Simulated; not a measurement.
**37Cl NMR of the central transition in LiMgH₁₄Cl₃O₇**

Cell: a Materials Project structure (computed, not necessarily an observed phase), taken as it stands.

```cif
data_structure
_symmetry_space_group_name_H-M 'P 1'
_symmetry_Int_Tables_number 1
_cell_length_a 6.6761
_cell_length_b 6.6896
_cell_length_c 6.8943
_cell_angle_alpha 88.156
_cell_angle_beta 88.174
_cell_angle_gamma 88.159
_cell_volume 307.44
loop_
_atom_site_label
_atom_site_type_symbol
_atom_site_fract_x
_atom_site_fract_y
_atom_site_fract_z
_atom_site_occupancy
Li1 Li 0.56141 0.56163 0.56415 1
Mg2 Mg 0.15345 0.15397 0.15319 1
H3 H 0.49607 0.93371 0.23766 1
H4 H 0.23698 0.49521 0.94060 1
H5 H 0.93750 0.23421 0.49044 1
H6 H 0.22625 0.92240 0.82102 1
H7 H 0.81742 0.22974 0.92638 1
H8 H 0.91976 0.81366 0.22631 1
H9 H 0.48732 0.11196 0.38329 1
H10 H 0.38896 0.49006 0.11310 1
H11 H 0.11391 0.38590 0.48454 1
H12 H 0.35291 0.11756 0.80802 1
H13 H 0.80127 0.35917 0.11422 1
H14 H 0.11392 0.80415 0.35151 1
H15 H 0.87282 0.70874 0.70494 1
H16 H 0.69930 0.87221 0.71570 1
Cl17 Cl 0.63831 0.21038 0.64712 1
Cl18 Cl 0.63858 0.63157 0.23129 1
Cl19 Cl 0.20937 0.64546 0.64239 1
O20 O 0.42960 0.06448 0.26392 1
O21 O 0.26726 0.42864 0.06577 1
O22 O 0.06650 0.26428 0.42497 1
O23 O 0.72647 0.72667 0.71533 1
O24 O 0.23964 0.05444 0.87807 1
O25 O 0.87279 0.24348 0.05529 1
O26 O 0.05136 0.87357 0.24003 1
```

Sites (sets of like atoms) are named by element and the number of their first atom in this list.

Level of theory: DFT, PBE, plane waves and PAW, scalar-relativistic, 420 eV cutoff, Γ-centred 4×4×4 k-points, Fermi–Dirac smearing 0.02 eV.

37Cl has I = 3/2 and Q = -63.93 mb (Pyykkö 2018); at 35.2 T its Larmor frequency is ν₀ = 122.4 MHz. Only the quadrupole interaction is simulated: positions count from each site's isotropic chemical shift, and J coupling is left out, as are shift anisotropy and dipolar coupling, which fast spinning averages.

Simulated pattern of one Cl site (fast magic-angle spinning, Gaussian broadening 0.08 kHz):

| offset (kHz) | height |
| --- | --- |
| -4.011 | 0 |
| -3.829 | 4 |
| -3.646 | 8 |
| -3.464 | 14 |
| -3.281 | 20 |
| -3.099 | 22 |
| -2.916 | 23 |
| -2.734 | 25 |
| -2.551 | 28 |
| -2.369 | 31 |
| -2.186 | 43 |
| -2.004 | 100 |
| -1.821 | 81 |
| -1.639 | 87 |
| -1.456 | 74 |
| -1.274 | 56 |
| -1.092 | 48 |
| -0.909 | 42 |
| -0.727 | 38 |
| -0.544 | 35 |
| -0.362 | 32 |
| -0.179 | 30 |
| 0.003 | 10 |
| 0.186 | 0 |

(1) Which |C_Q| and η does the pattern imply?

Results:

(1) The pattern spans 3.80 kHz before broadening and its centre of gravity is at -1.67 kHz, which fixes P_Q; the places of the horns and steps fix η. That gives P_Q = 2.86 MHz, |C_Q| = 2.61 MHz and η = 0.78, the values that the calculation gives site Cl19 (1 Li at 2.45 Å; also 5 H at 2.20–2.34 Å). The other sites have |C_Q| = 2.35, 3.92 MHz. The sign of C_Q can't be read from the pattern.

The largest force is 0.3 eV/Å, so the atoms aren't at the calculated equilibrium and relaxing them would move these values.

The run behind this (26 atoms in its input) took 50 s (wall time) on one thread of Intel Xeon 6975P-C (Granite Rapids). The command was `dft run input.yaml --threads 1 --pin off --max-ram 2560MiB --backend cpu --events-out ev --progress --plain --runs-dir out`. The host was shared with other jobs. The program was a development build.
